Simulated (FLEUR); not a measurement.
# Ge (Cmmm) in FLEUR: notebook, part 2 of 2

FLEUR MaX-R8.1 (later development tree).

## (5) Equation of state, LDA, 19.61 Å³/atom

Input file inp.xml:

```xml
<?xml version="1.0" encoding="UTF-8" standalone="no"?>
<fleurInput fleurInputVersion="0.39">
   <comment>
      Ge                                                                                                  
   </comment>
   <calculationSetup>
      <cutoffs Kmax="4.24" Gmax="13.2" GmaxXC="13.2" numbands="0"/>
      <scfLoop itmax="60" minDistance="0.00001" maxIterBroyd="15" imix="Anderson" alpha="0.05" precondParam="0.0" spinf="2.0" sdNocoIR="T"/>
      <coreElectrons ctail="T" frcor="F" kcrel="0" coretail_lmax="0"/>
      <xcFunctional name="vwn" relativisticCorrections="F"/>
      <magnetism jspins="1"/>
      <soc l_soc="F" theta="0.0" phi="0.0" spav="F"/>
      <expertModes spex="0" secvar="F"/>
      <geometryOptimization l_f="F" forcealpha="1.0" forcemix="BFGS" epsdisp="0.00001" epsforce="0.00001"/>
      <ldaU l_linMix="F" mixParam="0.05" spinf="1.0"/>
   </calculationSetup>
   <cell>
      <bzIntegration valenceElectrons="22.0" mode="hist" fermiSmearingEnergy="0.00183747">
         <kPointListSelection listName="default-1"/>
         <!-- k-points included here -->
         <xi:include xmlns:xi="http://www.w3.org/2001/XInclude" href="kpts.xml"> </xi:include>
      </bzIntegration>
      <!-- symmetry operations included here -->
      <xi:include xmlns:xi="http://www.w3.org/2001/XInclude" href="sym.xml"> </xi:include>
      <bulkLattice scale="1.0000000000">
         <bravaisMatrix>
            <row-1>    2.6402289652587654    -4.9142630226402932     0.0000000000000000</row-1>
            <row-2>    2.6402289652587654     4.9142630226402932     0.0000000000000000</row-2>
            <row-3>    0.0000000000000000     0.0000000000000000     5.0989176109055823</row-3>
         </bravaisMatrix>
      </bulkLattice>
   </cell>
   <atomSpecies>
      <species name="Germanium (Ge)" element="Ge" atomicNumber="32">
         <mtSphere radius="2.31" gridPoints="781" logIncrement="0.016"/>
         <atomicCutoffs lmax="9" lnonsphr="9"/>
         <electronConfig flipSpins="F">
            <coreConfig>(1s1/2) (2s1/2) (2p1/2) (2p3/2)</coreConfig>
            <valenceConfig>(3s1/2) (3p1/2) (3p3/2) (4s1/2) (3d3/2) (3d5/2) (4p1/2) (4p3/2)</valenceConfig>
            <stateOccupation state="(4p1/2)" spinUp="0.333333" spinDown="0.333333"/>
            <stateOccupation state="(4p3/2)" spinUp="0.666667" spinDown="0.666667"/>
         </electronConfig>
         <energyParameters s="4" p="4" d="3" f="4"/>
         <lo type="SCLO" l="0" n="3" eDeriv="0"/>
         <lo type="SCLO" l="1" n="3" eDeriv="0"/>
         <lo type="SCLO" l="1" n="3" eDeriv="1"/>
         <lo type="HELO" l="2" n="4" eDeriv="0"/>
         <lo type="HELO" l="2" n="4" eDeriv="1"/>
         <lo type="SCLO" l="3" n="4" eDeriv="2"/>
      </species>
   </atomSpecies>
   <atomGroups>
      <atomGroup species="Germanium (Ge)">
         <relPos label="                   1">1.000/2.000 1.000/2.000 .0000000000</relPos>
         <force calculate="T" relaxXYZ="TTT"/>
      </atomGroup>
   </atomGroups>
   <output dos="F" band="F" slice="F">
      <checks vchk="F" cdinf="F"/>
      <bandDOS minEnergy="-.5*Htr" maxEnergy="0.5*Htr" sigma="0.015" storeEVData="T"/>
      <vacuumDOS vacdos="F" integ="F" star="F" nstars="0" locx1="0.0" locy1="0.0" locx2="0.0" locy2="0.0" nstm="0" tworkf="0.0"/>
      <unfoldingBand unfoldBand="F" supercellX="1" supercellY="1" supercellZ="1"/>
      <plotting iplot="0" polar="F">
         <plot TwoD="T" vec1="  1.0  0.0  0.0" vec2="  0.0  1.0  0.0" vec3="  0.0  0.0  1.0" zero="  0.0  0.0  0.0" file="plot"/>
      </plotting>
      <chargeDensitySlicing numkpt="0" minEigenval="0.0" maxEigenval="0.0" nnne="0" pallst="F"/>
      <specialOutput eonly="F"/>
      <moessbauerParams electricFieldGradient="T" isomerShift="T" coreHyperfine="T" valenceHyperfine="T"/>
      <magneticCircularDichroism mcd="F" energyLo="-10.0" energyUp="0.0"/>
   </output>
  <!-- We include the file relax.xml here to enable relaxations (see documentation) -->
  <xi:include xmlns:xi="http://www.w3.org/2001/XInclude" href="relax.xml"> <xi:fallback/> </xi:include>
</fleurInput>
```

Launch:

```sh
$ inpgen -f crystal.txt -profile fastHighL
$ # inp.xml edited to the form shown
$ fleur_MPI
```

Wall time 96 s (1 thread of Intel Xeon at 2.50GHz (Skylake/Cascade Lake), shared host); peak memory 0.09 GiB.

It converged, with:

```
Free energy                                           : -57039.9724 eV
Band gap on the k mesh                                : none (metal or under the smearing width)
Valence electrons inside the program's atomic spheres : Ge 20.23 (radii Ge 2.31 bohr)
```

## (6) Equation of state, LDA, 20.39 Å³/atom (volume scaled by 1.04)

Edit inp.xml of step 5 so:

```diff
@@ -24,3 +24,3 @@
       <xi:include xmlns:xi="http://www.w3.org/2001/XInclude" href="sym.xml"> </xi:include>
-      <bulkLattice scale="1.0000000000">
+      <bulkLattice scale="1.0131594038">
          <bravaisMatrix>
```

Potentials or basis: all-electron, FLAPW.

Launch:

```sh
$ inpgen -f crystal.txt -profile fastHighL
$ # inp.xml edited to the form shown
$ fleur_MPI
```

Wall time 98 s (1 thread of Intel Xeon at 2.50GHz (Skylake/Cascade Lake), shared host); peak memory 0.09 GiB.

The run converged. Its results:

| Property | Result |
| --- | --- |
| Free energy | -57039.9397 eV |
| Band gap on the k mesh | none (metal or under the smearing width) |
| Valence electrons inside the program's atomic spheres | Ge 20.20 (radii Ge 2.31 bohr) |

## (7) Equation of state, LDA, 20.78 Å³/atom (volume scaled by 1.06)

Edit inp.xml of step 6 so:

```diff
@@ -24,3 +24,3 @@
       <xi:include xmlns:xi="http://www.w3.org/2001/XInclude" href="sym.xml"> </xi:include>
-      <bulkLattice scale="1.0131594038">
+      <bulkLattice scale="1.0196128224">
          <bravaisMatrix>
```

Launch:

```sh
$ inpgen -f crystal.txt -profile fastHighL
$ # inp.xml edited to the form shown
$ fleur_MPI
```

It took 1.7 min on 1 thread of Intel Xeon at 2.50GHz (Skylake/Cascade Lake), shared host; peak memory 0.09 GiB.

Results (log left out):

* Free energy: -57039.9202 eV
* Band gap on the k mesh: none (metal or under the smearing width)
* Valence electrons inside the program's atomic spheres: Ge 20.19 (radii Ge 2.31 bohr)

## (8) Equation of state, LDA

No new run: the results of the series are fitted here.

Results:

- Equilibrium volume: 18.00 Å³/atom (rough: see the caveat)
- Bulk modulus at fixed shape and positions: 81 GPa (rough)

Energy against volume, from the lowest point:
```csv
volume (Å³/atom),energy (meV/atom)
18.431,0.00
18.823,6.21
19.607,28.24
20.391,60.88
20.783,80.41
```

Caveat: the minimum lies near or beyond the end of the volumes run; the cell was scaled at fixed shape and fractional positions, which overstates the stiffness of a crystal with free parameters, most of all of layers and chains.
